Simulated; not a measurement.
# SrTiO3: a kink in the gap at zero strain

SrTiO3, Pm-3m, a = 3.947 Å. The structure is a Materials Project entry; whether it is the stable form wasn't checked. The program: PBE+U, PAW, 420 eV, Γ-centred 8×8×8 mesh on 5 atoms, Gaussian smearing 0.02 eV; U_eff Ti 4.00 eV; no spin polarisation. Series: biaxial strain in the a-b plane, c and atoms relaxed; x is the strain in per cent. The gap is sought over the whole zone. Symmetry holds the atoms on their sites, so the polar shifts and tilts of such a perovskite can't set in.

```
x (%) gap y (eV)
 -4.5           ?
 -3.0       2.311
 -1.5       2.307
  0.0       2.298
  1.5       2.233
  3.0       2.182
  4.5       2.141
```

Task: Is one smooth curve through all rows a fair model? Fit what is, and predict the missing gap.

Result: No: the slope next to zero is -0.6 eV per unit strain under compression and -4.3 under tension. The edges stay at the same points of the zone; such a kink is what a degenerate edge gives when strain splits it, each sign of strain pushing another branch into the gap. Lines through each side, zero included: y = 2.299 − 0.004333 x (compression), y = 2.292 − 0.03480 x (tension). At x = -4.5 the first gives 2.318 eV. The run gave 2.309 eV, so the fit is 0.009 eV too high, small in itself but 5 % of the span of the series.

Semilocal functionals give gaps under the measured ones; changes of the gap mostly carry over better.

Timing: 14 of the runs behind this (inputs of 5 atoms) took 5.1 to 58 s of wall time each (median 17 s), on one thread of Arm Neoverse V2. Among them: PBE+U single point, 5.1 s; PBE+U cell relaxation (6 runs), 28 to 58 s each. Each time covers all that its run computed. The hosts were shared with other jobs. The program was a development build.
